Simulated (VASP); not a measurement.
# CaF₂, density of states: which settings are enough?

CaF₂, Fm-3m (no. 225), 3 atoms in the cell. AM05; PAW potentials Ca_sv, F (PBE set). VASP 6.6.1.

Wanted: density of states by 0.5 eV bins within 8 %.

What the run is for: density of states.

Caution: the series after EDIFF ran at its loose choice, so their scatter is partly unfinished convergence.

POSCAR:
```
CaF2
1.0
    0.0000000000      2.7310000000      2.7310000000
    2.7310000000      0.0000000000      2.7310000000
    2.7310000000      2.7310000000      0.0000000000
Ca F
1 2
Direct
    0.0000000000      0.0000000000      0.0000000000
    0.7500000000      0.7500000000      0.7500000000
    0.2500000000      0.2500000000      0.2500000000
```

The series start from Plane-wave cutoff (eV): 460; k-point mesh: 12 × 12 × 12; Energy points (NEDOS): 2001; Occupations for the DOS: ISMEAR=-5; Electronic threshold (eV): 1e-6; Precision mode (PREC): Accurate. Each series keeps the choices made before it, and each single choice may use up half of a tolerance. Times cover all steps of a run.

## Plane-wave cutoff (eV)

| Plane-wave cutoff (eV) | Density of states by 0.5 eV bins, largest deviation against the largest value | Time (s) |
|---|---|---|
| 320 | 9.3 % | 24 |
| 400 | 2.3 % | 47 |
| 460 | 0.32 % | 48 |
| 520 | 0.5 % | 65 |
| 640 (reference) | 0 % | 58 |

Chosen: 400, the loosest value from which every tighter one stays within half of the tolerance.

## k-point mesh

| k-point mesh | Density of states by 0.5 eV bins, largest deviation against the largest value |
|---|---|
| 5 × 5 × 5 | 11 % |
| 6 × 6 × 6 | 11 % |
| 8 × 8 × 8 | 4.1 % |
| 10 × 10 × 10 | 2 % |
| 12 × 12 × 12 | 1 % |
| 14 × 14 × 14 | 0.87 % |
| 17 × 17 × 17 | 1.4 % |
| 20 × 20 × 20 (reference) | 0 % |

Chosen: 10 × 10 × 10.

## Energy points (NEDOS)

| Energy points (NEDOS) | Density of states by 0.5 eV bins, largest deviation against the largest value |
|---|---|
| 301 | 11 % |
| 501 | 2.5 % |
| 1001 | 1.3 % |
| 2001 | 0.096 % |
| 4001 (reference) | 0 % |

Chosen: 501.

## Occupations for the DOS

| Occupations for the DOS | Density of states by 0.5 eV bins, largest deviation against the largest value | Time (s) |
|---|---|---|
| ISMEAR=-5 | 0 % | 54 |
| ISMEAR=-4 | 0 % | 56 |
| ISMEAR=0 SIGMA=0.05 | 5.4 % | 50 |
| ISMEAR=0 SIGMA=0.1 | 5.3 % | 46 |
| ISMEAR=-15 SIGMA=0.025 | 0 % | 58 |

Chosen: ISMEAR=-5; no other choice that stays within half of the tolerance saves 30 % of the time.

## Electronic threshold (eV)

| Electronic threshold (eV) | Density of states by 0.5 eV bins, largest deviation against the largest value | Time (s) |
|---|---|---|
| 0.001 | 0.49 % | 39 |
| 0.0001 | 0.44 % | 41 |
| 1e-5 | 0.43 % | 45 |
| 1e-6 (reference) | 0 % | 54 |

Chosen: 0.001.

## Precision mode (PREC)

| Precision mode (PREC) | Density of states by 0.5 eV bins, largest deviation against the largest value | Time (s) |
|---|---|---|
| Normal | 0.035 % | 18 |
| Accurate (reference) | 0 % | 39 |

Chosen: Normal.

## All choices together

| Input | Density of states by 0.5 eV bins, largest deviation against the largest value |
|---|---|
| the program's defaults in the DOS step but for cutoff and precision (naive) | 9.8 % |
| chosen settings | 3.8 % |
| reference settings throughout | 0 % |

The tolerance is met.

## The input

INCAR.step1:
```
SYSTEM = CaF2
ALGO = Normal
EDIFF = 0.001
EFERMI = MIDGAP
ENCUT = 400
GGA = AM
GGA_COMPAT = .False.
ISMEAR = 0
LASPH = .True.
LCHARG = .True.
LREAL = .False.
LWAVE = .False.
NBANDS = 30
NELM = 120
PREC = Normal
SIGMA = 0.03
```

INCAR.step2, as INCAR.step1 but for:
```
- ISMEAR = 0
- LCHARG = .True.
- SIGMA = 0.03
+ EMAX = 10.6366
+ EMIN = -14.3634
+ ICHARG = 11
+ ISMEAR = -5
+ LCHARG = .False.
+ LORBIT = 11
+ NEDOS = 501
```

KPOINTS.step1:
```
k-points
0
Gamma
  7 7 7
```

KPOINTS.step2:
```
Automatic mesh
0
Gamma
  10 10 10
  0 0 0
```

Commands (each step's output is kept before the next begins):
```
cat potpaw_PBE.64/Ca_sv/POTCAR potpaw_PBE.64/F/POTCAR > POTCAR
cp INCAR.step1 INCAR
cp KPOINTS.step1 KPOINTS
mpirun -np 1 vasp_std > vasp.out
cp INCAR.step2 INCAR
cp KPOINTS.step2 KPOINTS
mpirun -np 1 vasp_std > vasp.out
```

The chosen input took VASP 6.6.1 18 s on 1 core (Intel Xeon Platinum 8259CL @ 2.50GHz (Skylake/Cascade Lake)), a shared host.

## An input that fails: broad smearing (SIGMA = 0.5)

It runs to its end, but against the unchanged starting input it is off by 25 % in the density of states by 0.5 eV bins.

Changes against the starting input:
```
(step 2)
- ISMEAR = -5
- NELM = 120
- NEDOS = 2001
+ ISMEAR = 0
+ NELM = 81
+ NEDOS = 301
+ SIGMA = 0.5
```
